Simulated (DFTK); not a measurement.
The system is KI.

```
CELL_PARAMETERS angstrom
4.29120 0.00000 0.00000
0.00000 4.29120 0.00000
0.00000 0.00000 4.29120
ATOMIC_POSITIONS crystal
I 0.50000 0.50000 0.50000
K 0.00000 0.00000 0.00000
```

Measurements of this composition are mostly on another form, of space group No. 225.

- Program: DFTK 0.8.2
- Task: single point
- Functional: PBE
- Potentials or basis: dojo.nc.sr.pbe.v0_4_1.standard.upf (PBE)
- Cutoff: 1007 eV
- k mesh: 6 × 6 × 6
- Occupations: fermi-dirac, width 0.05 eV
- Spin: no spin polarisation

On this cell: pressure 0.5 GPa; largest force zero by symmetry; band gap on the k mesh 3.33 eV, indirect (least direct gap 3.69 eV).

The same run follows on a disturbed copy (atoms moved at random, drawn with an rms of 0.05 Å):

```
I K
1.0
     4.29120    0.00000    0.00000
     0.00000    4.29120    0.00000
     0.00000    0.00000    4.29120
I K
1 1
Direct
  0.50744 0.48678 0.49268
  0.00179 0.00692 0.00960
```

Question: What changes?

Answer: The energy moves by +1.9 meV/atom; pressure 0.5 GPa; largest force 0.067 eV/Å; band gap on the k mesh 3.33 eV, indirect (least direct gap 3.69 eV).

Forces in eV/Å, atoms in the order of the input:
```
I   -0.014  0.050  0.042
K    0.014 -0.050 -0.042
```

Caveats: spin-orbit coupling is left out, which moves the levels of the heavy elements.

A k mesh can miss the band edges.

Of two timed runs behind this (PBE single point; inputs of 2 atoms), the shorter took 78 s of wall time and the longer 11 min, on one thread of AMD EPYC 9R14 (Zen 4). Launch command: `julia --threads=1 run.jl`. The hosts were shared, so the times are rough.
